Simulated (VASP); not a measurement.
# AlCr2B2 (Cmmm) in VASP: notebook

One crystal, AlCr2B2, is run at these levels: PBE; tasks: single point, relaxation of cell and atoms.

All numbers are computed with VASP 6.6.1; they aren't measurements. Logs are shortened: lines on timing, memory, paths and dates and some standing lists are left out, and cuts for length are marked.

### Step 1. The structure

It takes space group Cmmm (No. 65, orthorhombic). Conventional cell: a = 2.917 Å, b = 11.046 Å, c = 2.937 Å, α = 90.00°, β = 90.00°, γ = 90.00°. Al (site symmetry mmm) is surrounded by 2 B at 2.28 Å. Cr (site symmetry m2m) is surrounded by 6 B at 2.17 to 2.18 Å. Around B (site symmetry m2m) lie 2 B at 1.75 Å.

The cell comes from a database or a generator and needn't be the stable form of this composition.

### Step 2. Single point, PBE

The input, INCAR:

```
SYSTEM = AlCr2B2
ALGO = Normal
EDIFF = 1E-6
ENCUT = 520
GGA = PE
ISIF = 2
ISMEAR = 0
LASPH = .TRUE.
LCHARG = .FALSE.
LREAL = .FALSE.
LWAVE = .FALSE.
NBANDS = 24
NELM = 100
PREC = Accurate
SIGMA = 0.1
```

The input, KPOINTS:

```
k-points
0
G
  6 6 6
  0 0 0
```

The input, POSCAR:

```
AlCr2B2
1.0
    1.4586781735     -5.5229911777      0.0000000000
    1.4586781735      5.5229911777      0.0000000000
    0.0000000000      0.0000000000      2.9373183666
Al Cr B
1 2 2
Direct
    0.0000000000      0.0000000000      0.0000000000
    0.6479335607      0.3520664393      0.5000000000
    0.3520664393      0.6479335607      0.5000000000
    0.7939856838      0.2060143162      0.0000000000
    0.2060143162      0.7939856838      0.0000000000
```

Potentials or basis: VASP PAW PBE potentials, release 64 (Al, Cr_pv, B).

Launch:

```
$ cat potpaw_PBE.64/Al/POTCAR potpaw_PBE.64/Cr_pv/POTCAR potpaw_PBE.64/B/POTCAR > POTCAR
$ mpirun -np 1 vasp_std > vasp.out
```

OUTCAR:

```text
SYSTEM = AlCr2B2
   EDIFF = 1E-6
   ENCUT = 520
   GGA = PE
   ISIF = 2
   ISMEAR = 0
   LASPH = .TRUE.
   LREAL = .FALSE.
   NELM = 100
   PREC = Accurate

 ion  position               nearest neighbor table
   1  0.000  0.000  0.000-   4 2.28   5 2.28   3 2.64   3 2.64   2 2.64   2 2.64   2 2.64   2 2.64
                             3 2.64   3 2.64
   2  0.648  0.352  0.500-   5 2.17   5 2.17   5 2.17   5 2.17   4 2.18   4 2.18   1 2.64   1 2.64
                             1 2.64   1 2.64   3 2.69   3 2.69
   3  0.352  0.648  0.500-   4 2.17   4 2.17   4 2.17   4 2.17   5 2.18   5 2.18   1 2.64   1 2.64
                             1 2.64   1 2.64   2 2.69   2 2.69
   4  0.794  0.206  0.000-   5 1.75   5 1.75   3 2.17   3 2.17   3 2.17   3 2.17   2 2.18   2 2.18
                             1 2.28
   5  0.206  0.794  0.000-   4 1.75   4 1.75   2 2.17   2 2.17   2 2.17   2 2.17   3 2.18   3 2.18
                             1 2.28

  LATTYP: Found a base centered orthorhombic cell.
 ALAT       =     2.9173563470
 B/A-ratio  =     3.7862986353
 C/A-ratio  =     1.0068425030

  Lattice vectors:

 A1 = (   1.4586781735,  -5.5229911777,   0.0000000000)
 A2 = (   1.4586781735,   5.5229911777,   0.0000000000)
 A3 = (   0.0000000000,   0.0000000000,   2.9373183666)

Analysis of symmetry for initial positions (statically):
=====================================================================
 Subroutine PRICEL returns:
 Original cell was already a primitive cell.

 Routine SETGRP: Setting up the symmetry group for a
 base centered orthorhombic supercell.

 Subroutine GETGRP returns: Found  8 space group operations
 (whereof  8 operations were pure point group operations)
 out of a pool of  8 trial point group operations.

The static configuration has the point symmetry D_2h.

Analysis of symmetry for dynamics (positions and initial velocities):
=====================================================================
 Subroutine PRICEL returns:
 Original cell was already a primitive cell.

 Routine SETGRP: Setting up the symmetry group for a
 base centered orthorhombic supercell.

 Subroutine GETGRP returns: Found  8 space group operations
 (whereof  8 operations were pure point group operations)
 out of a pool of  8 trial point group operations.

The dynamic configuration has the point symmetry D_2h.

 Subroutine INISYM returns: Found  8 space group operations
 (whereof  8 operations are pure point group operations),
 and found     1 'primitive' translations

[... 100 lines left out ...]
   EDIFF  = 0.1E-05   stopping-criterion for ELM
   LREAL  =      F    real-space projection
   EDIFFG = 0.1E-04   stopping-criterion for IOM
   NSW    =      0    number of steps for IOM
   IBRION =     -1    ionic relax: 0-MD 1-quasi-New 2-CG
   NFREE  =      0    steps in history (QN), initial steepest desc. (CG)
   ISIF   =      2    stress and relaxation
   ISYM   =      2    0-nonsym 1-usesym 2-fastsym
   POTIM  = 0.5000    time-step for ionic-motion
   TEBEG  =    0.0;   TEEND  =   0.0 temperature during run
   PSTRESS=    0.0 pullay stress
   NELECT =      33.0000    total number of electrons
   NUPDOWN=      -1.0000    fix difference up-down
   EMIN   =  10.00;   EMAX   =-10.00  energy-range for DOS
   EFERMI =   0.00;   METHOD = LEGACY
   ISMEAR =     0;   SIGMA  =   0.10  broadening in eV -4-tet -1-fermi 0-gaus
   EFERMI_NEDOS =   21; number of points for ismear=-14 and -15
   IALGO  =     38    algorithm
   IMIX   =      4    mixing-type and parameters
     AMIX     =   0.40;   BMIX     =  1.00
     AMIX_MAG =   1.60;   BMIX_MAG =  1.00
  volume/ion in A,a.u.               =       9.47        63.88
  Fermi-wavevector in a.u.,A,eV,Ry     =   1.451692  2.743300 28.673055  2.107410
  Thomas-Fermi vector in A             =   2.569160
   LORBIT       =      0    0 simple, 1 ext, 2 COOP (PROOUT), +10 PAW based schemes
   GGA     = PE    functional components
   LHFCALC =     F    Hartree Fock is set to
   AEXX    =    0.0000 exact exchange contribution
   IVDW    =     0    specifies the selected vdW correction
   LEPSILON=     F    determine dielectric tensor
   LRPA    =     F    only Hartree local field effects (RPA)
 non-spin polarized calculation
 Gauss-broadening in eV      SIGMA  =   0.10
  energy-cutoff  :      520.00
  volume of cell :       47.33
 maximum number of plane-waves:      1302
   NGX = 21   NGY = 21   NGZ = 11

 number of electron      33.0000013 magnetization

 Free energy of the ion-electron system (eV)
  ---------------------------------------------------
  ext. energy  EPLUGINS =         0.00000000
  ---------------------------------------------------
  free energy    TOTEN  =       -38.54459474 eV

  energy without entropy =      -38.52936984  energy(sigma->0) =      -38.53698229

 E-fermi :  10.2852     XC(G=0): -12.7998

 val. band max:       10.2817055888   @ k =   0.0000   0.0000   0.1667
 cond. band min:      10.2906387051   @ k =   0.5000   0.1667   0.0000
 fundamental gap:      0.0089331163
 Fermi energy:        10.2851846061

 k-point     1 :       0.0000    0.0000    0.0000
  band No.  band energies     occupation
      1     -32.7093      2.00000
      2     -32.6362      2.00000
      3     -32.5961      2.00000
      4     -32.5865      2.00000
      5     -32.5178      2.00000
      6     -32.4699      2.00000
[... 637 lines left out ...]
     23      15.4404      0.00000
     24      16.2943      0.00000

 [... further k-points ...]

------------------------ aborting loop because EDIFF is reached ----------------------------------------

  FORCE on cell =-STRESS in cart. coord.  units (eV):
  Direction    XX          YY          ZZ          XY          YZ          ZX
  --------------------------------------------------------------------------------------
  -------------------------------------------------------------------------------------
  Total        0.0580369      0.0455505     -0.0377634     -0.0000000      0.0000000      0.0000000
  in kB        1.9647160      1.5420172     -1.2783994     -0.0000000      0.0000000      0.0000000
  external PRESSURE =       0.7427779 kB  Pullay stress =       0.0000000 kB

 VOLUME and BASIS-vectors are now :
 -----------------------------------------------------------------------------
  energy-cutoff  :      520.00
  volume of cell :       47.33
      direct lattice vectors                 reciprocal lattice vectors
     1.458678174 -5.522991178  0.000000000     0.342776089 -0.090530653  0.000000000
     1.458678174  5.522991178  0.000000000     0.342776089  0.090530653  0.000000000
     0.000000000  0.000000000  2.937318367     0.000000000  0.000000000  0.340446583

 POSITION                                       TOTAL-FORCE (eV/Angst)
 -----------------------------------------------------------------------------------
      0.00000      0.00000      0.00000        -0.000000      0.000000      0.000000
      1.45868     -1.63407      1.46866         0.000000      0.020503      0.000000
      1.45868      1.63407      1.46866         0.000000     -0.020503     -0.000000
      1.45868     -3.24736      0.00000         0.000000     -0.021370      0.000000
      1.45868      3.24736      0.00000         0.000000      0.021370     -0.000000
 -----------------------------------------------------------------------------------
    total drift:                                0.000000      0.000000     -0.000000

  FREE ENERGIE OF THE ION-ELECTRON SYSTEM (eV)
  ---------------------------------------------------
  free  energy   TOTEN  =       -38.5445947433 eV

  energy  without entropy=      -38.5293698375  energy(sigma->0) =      -38.53698229
```

stdout:

```text
POSCAR found type information on POSCAR AlCrB
 POSCAR found :  3 types and       5 ions
 scaLAPACK will be used
 LDA part: xc-table for (Slater+PW92), standard interpolation
 POSCAR, INCAR and KPOINTS ok, starting setup
 FFT: planning ... GRIDC
 FFT: planning ... GRID_SOFT
 FFT: planning ... GRID
 WAVECAR not read
 entering main loop
```

Run time: 62 s. Hardware: 1 thread of Intel Xeon Platinum 8488C (Sapphire Rapids), shared host; peak memory 0.22 GiB.

What came out:

| Quantity | Value |
| --- | --- |
| Free energy | -38.5446 eV |
| Pressure | 0.1 GPa |
| Largest force | 0.021 eV/Å |
| Band gap on the k mesh | none (metal or under the smearing width) |

Forces in eV/Å, atoms in the order of the input:
```
Al   0.000  0.000  0.000
Cr   0.000  0.021  0.000
Cr   0.000 -0.021  0.000
B    0.000 -0.021  0.000
B    0.000  0.021  0.000
```

Stress tensor (GPa, compression positive):
```
 0.20  0.00  0.00
 0.00  0.15  0.00
 0.00  0.00 -0.13
```

Caveat: the k mesh is coarse (spacing up to 0.37 Å⁻¹), so the values aren't converged. Spin polarisation is off, so any magnetic state and its effect on volume and gap are missing.

### Step 3. Relaxation of cell and atoms, PBE

This run uses another cell than the first one, of 9.30 Å³/atom, 0.982 times its volume.

The input, INCAR:

```
SYSTEM = AlCr2B2
ALGO = Normal
EDIFF = 1E-6
EDIFFG = -0.04
ENCUT = 600
GGA = PE
IBRION = 2
ISIF = 3
ISMEAR = 0
LASPH = .TRUE.
LCHARG = .FALSE.
LREAL = .FALSE.
LWAVE = .FALSE.
NELM = 100
NSW = 60
PREC = Accurate
SIGMA = 0.1
```

KPOINTS is that of step 2.

The input, POSCAR:

```
AlCr2B2
1.0
    1.4541770000     -5.4927020000      0.0000000000
    1.4541770000      5.4927020000      0.0000000000
    0.0000000000      0.0000000000      2.9093130000
Al Cr B
1 2 2
Direct
    0.0000000000      0.0000000000      0.0000000000
    0.6481400000      0.3518600000      0.5000000000
    0.3518600000      0.6481400000      0.5000000000
    0.7949470000      0.2050530000      0.0000000000
    0.2050530000      0.7949470000      0.0000000000
```

Potentials or basis: VASP PAW PBE potentials, release 64 (Al, Cr_pv, B).

Launch:

```
$ cat potpaw_PBE.64/Al/POTCAR potpaw_PBE.64/Cr_pv/POTCAR potpaw_PBE.64/B/POTCAR > POTCAR
$ mpirun -np 1 vasp_std > vasp.out
```

It took 2.6 min on 1 thread of Intel Xeon Platinum 8488C (Sapphire Rapids), shared host; peak memory 0.25 GiB.

It converged, with:

* Free energy: -38.5457 eV
* Relaxed volume: 9.47 Å³/atom
* Relaxed cell: a = 5.712 Å, b = 5.712 Å, c = 2.936 Å, α = 90.00°, β = 90.00°, γ = 150.40°
* Space group after relaxing (to 0.05 Å): Cmmm (No. 65)
* Energy gained by relaxing: 2.8 meV/atom
* Ionic steps: 4
* Pressure after relaxing: -0.1 GPa
* Largest force after relaxing: 0.020 eV/Å
* Band gap on the k mesh: none (metal or under the smearing width)

Forces in eV/Å, atoms in the order of the input:
```
Al   0.000  0.000  0.000
Cr   0.000  0.001  0.000
Cr   0.000 -0.001  0.000
B    0.000  0.020  0.000
B    0.000 -0.020  0.000
```

Step by step:
```
step  energy change (eV)  largest force (eV/Å)  pressure (GPa)  volume (Å³)
   1              0.0000                0.1967            4.54        46.48
   2              0.0034                0.2959           -5.06        48.27
   3             -0.0130                0.1299           -0.15        47.31
   4             -0.0142                0.0201           -0.07        47.33
```

Final structure:
```
CELL_PARAMETERS angstrom
1.45929 -5.52295 0.00000
1.45929 5.52295 0.00000
0.00000 0.00000 2.93620
ATOMIC_POSITIONS crystal
Al 0.00000 0.00000 0.00000
Cr 0.64787 0.35213 0.50000
Cr 0.35213 0.64787 0.50000
B 0.79418 0.20582 0.00000
B 0.20582 0.79418 0.00000
```

Levels at points of the mesh, in eV from the Fermi level:
```
           k point  band 14  band 15  band 16  band 17  band 18  band 19  band 20
(0.00, 0.00, 0.00)    -2.33     0.23     0.56     0.57     0.58     0.96     1.35
(0.50, 0.00, 0.00)    -2.65    -2.22     0.10     0.31     0.99     1.46     1.57
(0.50, 0.50, 0.00)    -2.34     0.08     0.20     0.62     0.80     1.06     1.08
(0.00, 0.00, 0.50)    -1.16    -0.88    -0.65    -0.45     0.86     1.20     1.26
(0.50, 0.00, 0.50)    -2.84    -0.30    -0.19     0.08     1.36     1.42     1.56
(0.50, 0.50, 0.50)    -2.06    -1.08    -0.69    -0.46     1.02     1.23     1.66
```

Caveat: the k mesh is coarse (spacing up to 0.37 Å⁻¹), so the values aren't converged. Spin polarisation is off, so any magnetic state and its effect on volume and gap are missing.
